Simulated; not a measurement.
The system is NaTiS2.

```
Ti S Na
1.0
     7.14639    0.00000    0.00000
     6.30443    3.36527    0.00000
     6.30443    1.57731    2.97273
Ti S Na
1 2 1
Cartesian
  0.0000 0.0000 0.0000
  14.3423 3.5883 2.1582
  5.4129 1.3543 0.8145
  9.8776 2.4713 1.4864
```

The cell isn't the ideal one: another cell of the same crystal, with 4 atoms.

Base run:

| Quantity | Value |
| --- | --- |
| Program | unnamed code |
| Functional | PBE |
| Potentials or basis | built-in PAW |
| Cutoff | 420 eV (not typed: the program's choice for these potentials) |
| k mesh | 9 × 9 × 9 |
| Occupations | gaussian, width 0.05 eV |
| Spin | no spin polarisation |

Its results: band gap on the k mesh none (metal or under the smearing width); pressure 11.8 GPa; largest force 3.314 eV/Å.

**Question.** The run is repeated on the same cell with these changes: functional from PBE to LDA; occupations from gaussian, width 0.05 eV to gaussian, width 0.1 eV. What comes out?

**Answer.** Band gap on the k mesh none (metal or under the smearing width); pressure 5.7 GPa; largest force 2.818 eV/Å.

Caveats: forces of over 1 eV/Å show positions far from the minimum, so gaps and moduli don't describe the material at rest; the PAW data sets come from PBE, with cores solved anew for the run's functional, which leaves a small shift of forces and pressure (some runs).

Wall-clock times with 4 atoms in the input: LDA single point, 6 s; PBE single point, 6.1 s. They ran on one thread of Intel Xeon at 2.3 GHz. Launch command: `dft run input.yaml --threads 1 --pin off --max-ram 3584MiB --backend cpu --events-out ev --progress --plain --runs-dir out`. Each time covers all that its run computed. The hosts were shared, and the program was a development build.
